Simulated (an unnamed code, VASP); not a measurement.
**MgSb in VASP and in the unnamed code**

The input INCAR:

```
PREC     = Accurate       # precision mode
ENCUT    = 520            # plane-wave cutoff, eV
EDIFF    = 1E-6           # SCF threshold, eV
ISMEAR   = 0              # smearing method
SIGMA    = 0.1            # smearing width, eV
LREAL    = F              # projectors in reciprocal space
LASPH    = T              # aspherical terms in the spheres
NELM     = 100            # most SCF steps
ALGO     = Fast           # electronic algorithm
ISIF     = 2              # what is computed and relaxed
LWAVE    = F              # write WAVECAR
LCHARG   = F              # write CHGCAR
GGA      = CA             # functional
NBANDS   = 10             # bands
```

The input KPOINTS:

```
regular mesh
0
Gamma
  6 6 6
```

File POSCAR:

```
MgSb
1.0
    1.9195378299      1.1082456828      4.0183133741
   -1.9195378299      1.1082456828      4.0183133741
    0.0000000000     -2.2164913656      4.0183133741
Mg Sb
1 1
Direct
    0.0000000000      0.0000000000      0.0000000000
    0.5000000000      0.5000000000      0.5000000000
```

Input for the unnamed code:

```yaml
crystal:
  lattice:
    - [1.9195378299, 1.1082456828, 4.0183133741]
    - [-1.9195378299, 1.1082456828, 4.0183133741]
    - [0.0, -2.2164913656, 4.0183133741]
  atoms:
    - { symbol: Mg, position: [0.0, 0.0, 0.0] }
    - { symbol: Sb, position: [0.5, 0.5, 0.5] }
basis:
  ecutwfc: 420
kpoints:
  mp_grid: { grid: [6, 6, 6] }
hamiltonian:
  xc: lda
scf:
  occupations: { method: gaussian, width: 0.1 }
output:
  forces: true
  stress: true
  eigenvalues: true
```

The cell comes from a database or a generator and needn't be the stable form of this composition.

Alike in both runs: task single point; functional LDA; k mesh 6 × 6 × 6; occupations gaussian, width 0.1 eV; no spin polarisation.

```csv
,VASP,unnamed code
version,VASP 6.6.1,unnamed code
potentials or method,"VASP PAW LDA potentials, release 64 (Mg, Sb)","scalar-relativistic, plane waves, PAW"
plane-wave cutoff (eV),520,420
valence electrons in the cell,7,25
```

VASP gave:

| Quantity | Value |
| --- | --- |
| gap on the k mesh at the Fermi level (eV) | none |
| pressure (GPa) | -3.1 |
| largest component of the traceless stress (GPa) | 0.12 |

Q: Estimate the unnamed code's values.

A: gap on the k mesh at the Fermi level (eV): none; pressure (GPa): -3.0; largest component of the traceless stress (GPa): 0.15.

A gap of «none» marks a metal or a gap that the smearing closes. The two sets of potentials don't hold the same shells in valence.

Spin-orbit coupling is left out, which matters for the levels of Sb.

How long it took:

|  | VASP | unnamed code |
| --- | --- | --- |
| wall time | not given | 1.8 s |
| run on | 1 core | 1 thread |
| processor | Intel Xeon Platinum 8375C (Ice Lake) | not recorded |
| launch command | `mpirun -np 1 vasp_std > vasp.out` | `dft run input.yaml --threads 1 --pin off --max-ram 1228MiB --backend cpu --events-out ev --progress --plain --runs-dir out` |

Each time is that of a single run on a shared host, so it is rough. A time includes anything else that the run computed. The unnamed code was a development build. These times show the scale of the cost.
